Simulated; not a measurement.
The system is YN.

```
Y N
1.0
     0.00000    2.64799    2.64799
     2.64799    0.00000    2.64799
     2.64799    2.64799    0.00000
Y N
1 1
Direct
  0.00000 0.00000 0.00000
  0.25000 0.25000 0.25000
```

The cell comes from a database or a generator and needn't be the stable form of this composition.

* Program: an electronic-structure code
* Task: relaxation of cell and atoms
* Functional: BLYP
* Potentials or basis: built-in PAW
* Cutoff: 420 eV (not typed: the program's choice for these potentials)
* k mesh: 9 × 9 × 9
* Occupations: fermi-dirac, width 0.05 eV
* Spin: no spin polarisation

At the start: volume 18.57 Å³/atom.

Where does the relaxation end?

It ends after 4 steps and the volume is 18.94 Å³/atom (+2.0 %); space group F-43m (No. 216, to 0.05 Å).

Step by step:
| step | energy change (eV) | largest force (eV/Å) | volume (Å³) |
| --- | --- | --- | --- |
| 1 | 0.0000 | 0.0000 | 37.13 |
| 2 | -0.0016 | 0.0000 | 38.25 |
| 3 | -0.0036 | 0.0000 | 37.87 |
| 4 | -0.0052 | 0.0000 | 37.87 |

Final structure:
```yaml
crystal:
  lattice:
    - [0.00000, 2.66542, 2.66542]
    - [2.66542, 0.00000, 2.66542]
    - [2.66542, 2.66542, 0.00000]
  atoms:
    - { symbol: Y, position: [0.00000, 0.00000, 0.00000] }
    - { symbol: N, position: [0.25000, 0.25000, 0.25000] }
```

Caveat: the plane-wave basis is chosen anew once the cell has moved, so the energies of steps on either side of that aren't comparable; the PAW data sets come from PBE, with cores solved anew for the run's functional, which leaves a small shift of forces and pressure.

Time and hardware: the BLYP cell relaxation behind this (2 atoms in its input) needed 4.5 s of wall time on 2 threads of Arm Neoverse V2, with a peak memory of 0.32 GiB. The command was `dft run input.yaml --threads 2 --pin off --max-ram 5632MiB --backend cpu --events-out ev --progress --plain --runs-dir out`. The host was shared with other jobs. The program was a development build.
